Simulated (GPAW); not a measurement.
Na2Te, 3 atoms in the cell. The structure is cubic, space group Fm-3m (No. 225). The conventional cell has a = 7.314 Å, b = 7.314 Å, c = 7.314 Å, α = 90.00°, β = 90.00°, γ = 90.00°. Te (site symmetry m-3m) has 8 Na at 3.17 Å as nearest neighbours. Around Na (site symmetry -43m) lie 4 Te at 3.17 Å. 

- Program: GPAW 26.7.0
- Task: single point
- Functional: PBE0
- Potentials or basis: GPAW PAW data sets (gpaw-data 1.2.1)
- Cutoff: 600 eV
- Basis: pw
- k mesh: 4 × 4 × 4
- Occupations: fermi-dirac, width 0.05 eV
- Spin: no spin polarisation
- Maxiter: 60
- Ranks: 8

Potentials or basis: GPAW PAW data sets (gpaw-data 1.2.1), pw.

Command:

```console
$ OMP_NUM_THREADS=1 mpirun -n 8 gpaw python run.py
```

Hardware: 8 MPI ranks on Arm Neoverse V2, on a shared host.

Q: Estimate the wall time of this run.

A: Wall time 15 min on 8 MPI ranks on Arm Neoverse V2, on a shared host, peak memory 0.25 GiB a rank. Counts: scf iterations 17, plane waves 3287, bands 16, k points 8.
